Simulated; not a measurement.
Crystal: CuI.

```
I Cu
1.0
     4.31000    0.00000    0.00000
    -2.15500    3.73257    0.00000
     0.00000    0.00000    7.09000
I Cu
2 2
Direct
  0.66667 0.33333 0.88500
  0.33333 0.66667 0.38500
  0.66667 0.33333 0.50000
  0.33333 0.66667 0.00000
```

Measurements of this composition are mostly on another form, of space group No. 216.

Base run:

- Program: an electronic-structure code
- Functional: PBEsol
- Potentials or basis: all-electron LAPW, scalar-relativistic
- Cutoff: 263 eV (chosen from the basis error)
- Basis error allowed: 0.002 eV/atom
- k mesh: 7 × 7 × 4
- Occupations: fermi-dirac, width 0.05 eV
- Spin: no spin polarisation
- Hubbard terms: Cu d U = 4 eV

Its results: band gap on the k mesh 1.72 eV, direct; pressure -2.5 GPa; largest force 0.154 eV/Å.

Question: After a change of settings the same cell gave: band gap on the k mesh 2.15 eV, direct; pressure -1.9 GPa; largest force 0.174 eV/Å. Which change was it?
A. hubbard terms from Cu d U = 4 eV to Cu d U = 6 eV
B. hubbard terms from Cu d U = 4 eV to Cu d U = 8 eV
C. k mesh from 7 × 7 × 4 to 5 × 5 × 3; hubbard terms from Cu d U = 4 eV to none
D. hubbard terms from Cu d U = 4 eV to none

Answer: B.

Caveats: U is the effective U less J, on atomic orbitals that reach past the spheres; spin-orbit coupling is left out, which moves the levels of the heavy elements; the density of states is complete only up to the lowest level of the last band computed.

Run times: 6 timed runs behind this (inputs of 4 atoms) took 44 to 48 s of wall time each (median 47 s), on 2 threads of Arm Neoverse V1. For example: PBEsol band structure, 44 s. Launch command: `dft run input.yaml --threads 2 --pin off --max-ram 8192MiB --backend cpu --events-out ev --progress --plain --runs-dir out`. The hosts were shared with other jobs. The program was a development build.
